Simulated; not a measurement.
Ba2N, DFT, LDA, all-electron PAW with datasets made for the crystal, scalar-relativistic, run on 1 thread of Arm Neoverse V2 on a shared host.

The cell is COD entry 1535917, as deposited and not checked against the literature; nothing was relaxed. The listed cell was then made from it by scaling, straining or moving an atom.

Command: `dft run input.yaml --threads 1 --pin off --max-ram 4096MiB --backend cpu --events-out ev --progress --plain --runs-dir out`

```yaml
crystal:
  lattice:
    - [1.9546652345, 1.1285264994, 7.2094304967]
    - [-1.9546652345, 1.1285264994, 7.2094304967]
    - [0.0, -2.2570529986, 7.2094304967]
  atoms:
    - { symbol: Ba, position: [0.2669, 0.2669, 0.2669] }
    - { symbol: Ba, position: [0.7331, 0.7331, 0.7331] }
    - { symbol: "N", position: [0.0, 0.0, 0.0] }
kpoints:
  mp_grid: { grid: [9, 9, 9] }
scf:
  occupations: { method: fermi_dirac, width: 0.02 }
hamiltonian:
  xc: lda
  pseudopotentials: { kind: all_electron, datasets: crystal }
output:
  forces: true
  stress: true
  eigenvalues: true
  efg: { contact_densities: true }
```

Question: How large is the problem that the program sets up?

Answer: 85 irreducible k-points, 895 plane waves at Γ, 17 bands.

Question: Estimate the wall time and the peak memory.

Answer: 22 s of wall time for 13 SCF iterations, with a peak of 0.73 GiB. Times on shared machines scatter by tens of per cent.

Question: And the same cell and mesh by PAW (frozen-core files), asked for forces, stress, eigenvalues, efg, write_density, write_potential, elf, on the same hardware?

Answer: 11 s, peak memory 0.46 GiB.
